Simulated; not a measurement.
# SbAs (R-3m): convergence with k mesh

Aim: find how far k mesh must go before the results for SbAs settle, at PBE. This setting moves, with any that are tied to it; all else stays.

Everything below comes from runs of the program. Logs are shortened: lines on timing, memory, paths and dates and some standing lists are left out, and cuts for length are marked.

## 1. Starting point

It takes space group R-3m (No. 166, trigonal). The conventional cell has a = 4.025 Å, b = 4.025 Å, c = 10.837 Å, α = 90.00°, β = 90.00°, γ = 120.00°. Around Sb (site symmetry -3m) lie 6 As at 2.94 Å. As (site symmetry -3m) has 6 Sb at 2.94 Å as nearest neighbours.

Measurements of this composition are mostly on another form, of space group No. 160.

## 2. With k mesh 3 × 3 × 3

File input.yaml:

```yaml
crystal:
  lattice:
    - [2.01275, 1.1620617543, 3.6123333333]
    - [-2.01275, 1.1620617543, 3.6123333333]
    - [0.0, -2.3241235086, 3.6123333333]
  atoms:
    - { symbol: Sb, position: [0.5, 0.5, 0.5] }
    - { symbol: As, position: [0.0, 0.0, 0.0] }
hamiltonian:
  xc: pbe
  pseudopotentials: { kind: paw }
kpoints:
  mp_grid: { grid: [3, 3, 3] }
scf:
  occupations: { method: gaussian, width: 0.05 }
output:
  forces: true
  stress: true
  eigenvalues: true
```

Potentials or basis: built-in PAW.

On the command line:

```sh
$ dft run input.yaml --threads 2 --pin off --max-ram 5632MiB --backend cpu --events-out ev --progress --plain --runs-dir out
```

The log of the run:

```text
Warning: RAYON_NUM_THREADS=2 ignored (pool sized by the plan → 2); use --threads N
Engine: dft, x86_64-unknown-linux-gnu
Pseudopotentials: kind: paw
Pseudopotential: Sb, paw, valence charge 15, recommended cutoff 420 eV (normal), Sb.paw
Pseudopotential: As, paw, valence charge 15, recommended cutoff 420 eV (normal), As.paw
Functional definition: PBE
  parameter kappa = 0.804
  parameter beta = 0.06672455060314922
  exchange = pbe_x(kappa = kappa, mu = beta*pi^2/3)
  correlation = pbe_c(beta = beta)
Crystal: 2 atoms, lattice volume = 50.694 Å³
Basis set: ecut = 420 eV, 1003 PW (Γ), exchange–correlation on 60×60×60 points (8 copies of the dense FFT grid, shifted against one another)
Bands: 19, of which v1, the nominal top of the filled ones, is band 15 counted from 1 (14 counted from 0)
Symmetry: 12 space group operations
Space group: R-3m (ITA 166), of the structure as read, at distance tolerance 3.7e-5 Å
k-points: 6 of 27
Non-local potential: Sb, projectors of the file, l = 0: 2, l = 1: 2, l = 2: 2, l = 3: 2
Non-local potential: As, projectors of the file, l = 0: 2, l = 1: 2, l = 2: 3, l = 3: 1
PAW form: soft (Blöchl's): semilocal exchange-correlation on the pseudo side does not see the compensation charge
PAW one-centre angular grid: Sb, 590 points (default); XC on 64 Gauss nodes
PAW one-centre angular grid: As, 590 points (default); XC on 64 Gauss nodes
Initial density: superposition of atomic densities (neutral atoms: chi_scale 0, normalization atom), corrected by the library's trained network
Initial wavefunctions: pseudopotential atomic-orbital guess
Functional: x = pbe(κ = 0.804, μ = 0.2195149727645171), c = pbe(β = 0.06672455060314922)
SCF iter   1: F=—  HF=-11340.594021 eV  |F-HF|=—  |Δ(HF+E_count)|=         —  Δρ=2.54e-3  dr2=2.15e-3  ethr=1.77e-3  ⟨swp⟩=5.8  Hψ=536  notcnv=0
preconditioner: auto → none  [insulator: Δε(μ)=0.627 eV  Ē_g=9.249 eV  σ=0.050 eV  W_gap=1.00  n_scr=14 (ndim 8)  ℏωp=16.5 eV  f_vac=0.001  D(μ)=0.00/eV (n_scr^D=0)  ε∞_Penn≈4.2]
SCF iter   2: F=—  HF=-11340.592654 eV  |F-HF|=—  |Δ(HF+E_count)|=   1.37e-3  Δρ=1.19e-3  dr2=3.23e-4  ethr=7.15e-6  ⟨swp⟩=2.0  Hψ=254  notcnv=0
SCF iter   3: F=—  HF=-11340.592682 eV  |F-HF|=—  |Δ(HF+E_count)|=   2.85e-5  Δρ=3.81e-4  dr2=2.96e-5  ethr=1.08e-6  ⟨swp⟩=2.2  Hψ=200  notcnv=0
SCF iter   4: F=—  HF=-11340.592701 eV  |F-HF|=—  |Δ(HF+E_count)|=   1.91e-5  Δρ=9.42e-5  dr2=3.70e-6  ethr=9.86e-8  ⟨swp⟩=2.2  Hψ=155  notcnv=0
SCF iter   5: F=—  HF=-11340.592702 eV  |F-HF|=—  |Δ(HF+E_count)|=   9.14e-7  Δρ=1.60e-5  dr2=1.21e-7  ethr=1.23e-8  ⟨swp⟩=2.0  Hψ=174  notcnv=0
SCF iter   6: F=-11340.592702 eV  HF=-11340.592702 eV  |F-HF|=2.01e-8  |Δ(HF+E_count)|=   1.03e-9  Δρ=5.25e-6  dr2=1.07e-8  ethr=3.33e-10  ⟨swp⟩=4.7  Hψ=451  notcnv=0
SCF 1 converged in 6 iterations: F = -11340.592702 eV  dr2 = 1.07e-8
SCF converged after 6 iterations
Free energy (F): -11340.592702 eV
Harris-Foulkes:  -11340.592702 eV  (|F-HF|=2.01e-8)
Internal energy: -11340.592702 eV  (E = F + TS)
E sigma→0 (E₀):  -11340.592702 eV
Fermi energy:    10.509282 eV
--- Per-component energies (eV) ---
  E_band       = -394.210635
  E_kinetic    = 308.491307
  E_local      = -3204.929163  (includes V_loc(G=0)·N_el)
  E_nonlocal   = -309.390985
  E_hartree    = 1623.258876
  E_xc         = -217.658449
  E_vxc        = -175.384798  (∫ρ·V_xc dr)
  E_paw        = -6408.811616  (= ΣΔE_a)
  E_vpaw       = -259.521413  (= ΣTr[D̂ρ^β])
  E_aug_tail   = 0.000007  (compensation charges beyond the density's cutoff)
  E_ewald      = -3131.552680
  E_smearing   = -0.000000  (= −TS)
  E_closure    = 0.000000  (closes the sum)
  Σ components = -11340.592702   (vs F -11340.592702, Δ=0.00e0)
--- Forces (eV/Å), atoms counted from 1 ---
  atom   1  Sb    -0.00000000    -0.00000000     0.00000000
  atom   2  As     0.00000000     0.00000000     0.00000000
  max |Σ_I F_I| component: 2.52e-29 eV/Å
--- Stress (GPa, compression-positive) ---
        2.591961       0.000000      -0.000000
        0.000000       2.591961       0.000000
       -0.000000       0.000000      -4.110899
  P = ⅓ Tr σ = 0.3577 GPa (3.577 kbar)
--- Band table (eV; the first three rows and the last of 6) ---
  k-point 0: bands = ["-25.2431", "-25.2400", "-25.2400", "-25.2219", "-25.2219", "-18.9630", "-18.9569", "-18.9569", "-18.9545", "-18.9545", "-3.0323", "5.1625", "7.8759", "9.0542", "9.0542", "13.8727", "13.8727", "14.3117", "15.0942"]
  k-point 1: bands = ["-25.2426", "-25.2398", "-25.2398", "-25.2217", "-25.2209", "-18.9620", "-18.9597", "-18.9572", "-18.9540", "-18.9477", "-1.7354", "2.0744", "8.4762", "9.2088", "9.6748", "10.8229", "11.1129", "11.6019", "16.6419"]
  k-point 2: bands = ["-25.2425", "-25.2400", "-25.2398", "-25.2218", "-25.2209", "-18.9634", "-18.9608", "-18.9551", "-18.9522", "-18.9472", "-1.4570", "2.8196", "6.4209", "6.6586", "7.4154", "13.2764", "14.5287", "15.0448", "15.3833"]
  k-point 5: bands = ["-25.2424", "-25.2399", "-25.2395", "-25.2218", "-25.2209", "-18.9621", "-18.9586", "-18.9572", "-18.9528", "-18.9475", "-0.3350", "0.9121", "5.1899", "7.9977", "8.2641", "12.8824", "13.5924", "15.6833", "16.1091"]
```

It took 1.2 s on 2 threads of Intel Xeon at 2.50GHz (Skylake/Cascade Lake), shared host; peak memory 0.32 GiB.

Results:

```yaml
Free_energy: -11340.5927 eV
Pressure: 0.4 GPa
Band_gap_on_the_k_mesh: 0.62 eV, indirect (least direct gap 1.15 eV)
```

## 3. With k mesh 4 × 4 × 4

Edit input.yaml of step 2 so:

```diff
@@ -12,3 +12,3 @@
 kpoints:
-  mp_grid: { grid: [3, 3, 3] }
+  mp_grid: { grid: [4, 4, 4] }
 scf:
```

Potentials or basis: built-in PAW.

On the command line:

```sh
$ dft run input.yaml --threads 2 --pin off --max-ram 5632MiB --backend cpu --events-out ev --progress --plain --runs-dir out
```

It took 1.8 s on 2 threads of Intel Xeon at 2.50GHz (Skylake/Cascade Lake), shared host; peak memory 0.33 GiB.

Results:

| Property | Result |
| --- | --- |
| Free energy | -11340.5122 eV |
| Pressure | -1.5 GPa |
| Band gap on the k mesh | none (metal or under the smearing width) |

## 4. With k mesh 5 × 5 × 5

Edit input.yaml of step 3 so:

```diff
@@ -12,3 +12,3 @@
 kpoints:
-  mp_grid: { grid: [4, 4, 4] }
+  mp_grid: { grid: [5, 5, 5] }
 scf:
```

On the command line:

```sh
$ dft run input.yaml --threads 2 --pin off --max-ram 5632MiB --backend cpu --events-out ev --progress --plain --runs-dir out
```

It took 1.7 s on 2 threads of Intel Xeon at 2.50GHz (Skylake/Cascade Lake), shared host; peak memory 0.34 GiB.

Results:

| Item | Value |
| --- | --- |
| Free energy | -11340.5164 eV |
| Pressure | -1.6 GPa |
| Band gap on the k mesh | none (metal or under the smearing width) |

## 5. With k mesh 6 × 6 × 6

Edit input.yaml of step 4 so:

```diff
@@ -12,3 +12,3 @@
 kpoints:
-  mp_grid: { grid: [5, 5, 5] }
+  mp_grid: { grid: [6, 6, 6] }
 scf:
```

On the command line:

```sh
$ dft run input.yaml --threads 2 --pin off --max-ram 5632MiB --backend cpu --events-out ev --progress --plain --runs-dir out
```

Run time: 2.5 s. Hardware: 2 threads of Intel Xeon at 2.50GHz (Skylake/Cascade Lake), shared host; peak memory 0.35 GiB.

What came out:

- Free energy: -11340.4715 eV
- Pressure: -1.1 GPa
- Band gap on the k mesh: none (metal or under the smearing width)

## 6. With k mesh 7 × 7 × 7

Edit input.yaml of step 5 so:

```diff
@@ -12,3 +12,3 @@
 kpoints:
-  mp_grid: { grid: [6, 6, 6] }
+  mp_grid: { grid: [7, 7, 7] }
 scf:
```

Potentials or basis: built-in PAW.

On the command line:

```sh
$ dft run input.yaml --threads 2 --pin off --max-ram 5632MiB --backend cpu --events-out ev --progress --plain --runs-dir out
```

Run time: 2.8 s. Hardware: 2 threads of Intel Xeon at 2.50GHz (Skylake/Cascade Lake), shared host; peak memory 0.37 GiB.

Results (log left out):

* Free energy: -11340.5007 eV
* Pressure: -1.1 GPa
* Band gap on the k mesh: none (metal or under the smearing width)

## 7. With k mesh 9 × 9 × 9

Edit input.yaml of step 6 so:

```diff
@@ -12,3 +12,3 @@
 kpoints:
-  mp_grid: { grid: [7, 7, 7] }
+  mp_grid: { grid: [9, 9, 9] }
 scf:
```

On the command line:

```sh
$ dft run input.yaml --threads 2 --pin off --max-ram 5632MiB --backend cpu --events-out ev --progress --plain --runs-dir out
```

It took 4.5 s on 2 threads of Intel Xeon at 2.50GHz (Skylake/Cascade Lake), shared host; peak memory 0.4 GiB.

The run converged. Its results:

* Free energy: -11340.4827 eV
* Pressure: -1.1 GPa
* Band gap on the k mesh: none (metal or under the smearing width)

## 8. With k mesh 11 × 11 × 11

Edit input.yaml of step 7 so:

```diff
@@ -12,3 +12,3 @@
 kpoints:
-  mp_grid: { grid: [9, 9, 9] }
+  mp_grid: { grid: [11, 11, 11] }
 scf:
```

On the command line:

```sh
$ dft run input.yaml --threads 2 --pin off --max-ram 5632MiB --backend cpu --events-out ev --progress --plain --runs-dir out
```

Run time: 7.2 s. Hardware: 2 threads of Intel Xeon at 2.50GHz (Skylake/Cascade Lake), shared host; peak memory 0.43 GiB.

It converged, with:

| Quantity | Value |
| --- | --- |
| Free energy | -11340.4763 eV |
| Pressure | -1.1 GPa |
| Band gap on the k mesh | none (metal or under the smearing width) |

## 9. With k mesh 13 × 13 × 13

Edit input.yaml of step 8 so:

```diff
@@ -12,3 +12,3 @@
 kpoints:
-  mp_grid: { grid: [11, 11, 11] }
+  mp_grid: { grid: [13, 13, 13] }
 scf:
```

Potentials or basis: built-in PAW.

On the command line:

```sh
$ dft run input.yaml --threads 2 --pin off --max-ram 5632MiB --backend cpu --events-out ev --progress --plain --runs-dir out
```

Wall time 11 s (2 threads of Intel Xeon at 2.50GHz (Skylake/Cascade Lake), shared host); peak memory 0.49 GiB.

It converged, with:

```
Free energy            : -11340.4743 eV
Pressure               : -1.1 GPa
Band gap on the k mesh : none (metal or under the smearing width)
```

## 10. Summary

| k mesh | energy less the tightest run, at zero smearing (meV/atom) | pressure (GPa) | gap on the mesh (eV) | SCF cycles | CPU time (s) | peak memory (GiB) |
| --- | --- | --- | --- | --- | --- | --- |
| 3 × 3 × 3 | -59.57 | 0.36 | 0.623 | 6 | 1.9 | 0.32 |
| 4 × 4 × 4 | -18.28 | -1.47 | 0.000 | 7 | 2.5 | 0.33 |
| 5 × 5 × 5 | -21.11 | -1.62 | 0.000 | 6 | 2.9 | 0.34 |
| 6 × 6 × 6 | 1.18 | -1.05 | 0.000 | 6 | 3.9 | 0.35 |
| 7 × 7 × 7 | -13.34 | -1.05 | 0.000 | 6 | 4.7 | 0.37 |
| 9 × 9 × 9 | -4.26 | -1.09 | 0.000 | 6 | 8.1 | 0.4 |
| 11 × 11 × 11 | -1.01 | -1.08 | 0.000 | 6 | 13 | 0.43 |
| 13 × 13 × 13 | 0.00 | -1.12 | 0.000 | 6 | 20 | 0.49 |

Against the tightest run, the pressure stays within 0.1 GPa from 6 × 6 × 6 on; the gap on the mesh stays within 0.01 eV from 4 × 4 × 4 on. Not settled before the last step: the energy (to 1 meV/atom). Meshes of other sizes hit other points, so gaps and Fermi surfaces needn't settle smoothly. The tightest run that finished is the yardstick and may itself not be fully converged.
